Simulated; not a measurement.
# NbRh under changes of volume

One of the cells (15.383 Å³/atom); the others are scaled copies at fixed shape and fractional positions:

```
Rh Nb
1.0
     2.84200    0.00000    0.00000
     0.00000    2.84200    0.00000
     0.00000    0.00000    3.80900
Rh Nb
1 1
Cartesian
  1.4210 1.4210 1.9045
  0.0000 0.0000 0.0000
```

```yaml
Program: an electronic-structure code
Functional: r2SCAN
Potentials_or_basis: all-electron LAPW, scalar-relativistic
Cutoff: 247 eV (chosen from the basis error)
Basis_error_allowed: 0.001 eV/atom
k_mesh: 9 × 9 × 7
Occupations: fermi-dirac, width 0.05 eV
Spin: no spin polarisation
```

```csv
volume (Å³/atom),energy over the lowest point (meV/atom),pressure (GPa)
14.460,71.62,21.4
14.767,36.92,14.9
15.075,14.21,9.0
15.383,?,?
15.690,0.00,-1.1
15.998,6.45,-5.4
16.306,20.73,-9.2
```

What does the run at 15.383 Å³/atom give?

Energy over the lowest point 2.26 meV/atom; pressure 3.7 GPa.

Worked out: A Birch-Murnaghan fit of order 3 (a polynomial in V^(-2/3)) to the other rows has its minimum at 15.61 Å³/atom with B0 = V·E''(V) = 236 GPa and B' = 4.5 at fixed shape and positions, which overstates the stiffness. It gives 2.25 meV/atom at 15.383 Å³/atom, against the run's 2.26, and -dE/dV = 3.6 GPa, against 3.7.

Energies are extrapolated to zero smearing.

Cost: 7 timed runs behind this (r2SCAN single point; inputs of 2 atoms) needed 21 to 25 s of wall time each (median 22 s), on one thread of AMD EPYC 7R43 (Zen 3). Launch command: `dft run input.yaml --threads 1 --pin off --max-ram 3072MiB --backend cpu --events-out ev --progress --plain --runs-dir out`. The hosts were shared, and the program was a development build.
